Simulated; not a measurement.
## In2Ag: do energies and stresses tell the same story?

These are results of DFT PBE, scalar-relativistic, plane waves, PAW, not measurements.

Plane waves to 420 eV, a k mesh through Γ of 8×8×8 on the computed 6-atom cell and Gaussian smearing (0.10 eV); no spin polarisation.

Relaxed cell: I4/mcm, a = 6.947 Å, b = 6.947 Å, c = 5.818 Å, α = 90.00°, β = 90.00°, γ = 90.00°, 6 atoms in the primitive cell. Whether it is the stable form of this composition wasn't checked.

Energies at zero smearing and pressures from the stress tensor, at volumes with shape and atoms relaxed:
| V (Å³/atom) | E − E(first) (meV/atom) | P (GPa) |
| --- | --- | --- |
| 20.587 | 0.00 | 9.35 |
| 21.289 | -33.97 | 6.26 |
| 21.991 | -55.65 | 3.73 |
| 22.693 | -67.28 | 1.68 |
| 23.395 | -70.74 | -0.01 |
| 24.096 | -67.54 | -1.37 |
| 24.798 | -59.08 | -2.44 |
| 25.734 | -41.38 | -3.55 |

Problem. Check P = −dE/dV between neighbouring volumes, and get the bulk modulus from the pressures alone.

Solution. With 1 eV/Å³ = 160.2 GPa:
```
middle V (Å³/atom)  −ΔE/ΔV (GPa) mean P (GPa)
            20.938         7.755         7.803
            21.640         4.948         4.993
            22.342         2.656         2.704
            23.044         0.791         0.835
            23.745        -0.731        -0.689
            24.447        -1.931        -1.906
            25.266        -3.030        -2.997
```

The two differ by 0.05 GPa at most. The mean of two end pressures misses the average over a step by about ΔV² P″/12, up to 0.05 GPa here; with that taken off 0.02 GPa remains. Around V = 23.395 Å³/atom, the two neighbours give B = −V ΔP/ΔV = 23.395 × 3.05 / 1.404 = 50.8 GPa, against B0 = 50.1 GPa from the Birch–Murnaghan fit of the energies.

Wall times with 6 atoms in the input, where recorded: PBE fixed-volume relaxation (7 runs), 50 to 82 s each; PBE single point, 1.8 min; PBE cell relaxation, 2.3 min. They ran on one thread (processor not recorded). This isn't a like-for-like benchmark. The program was a development build.
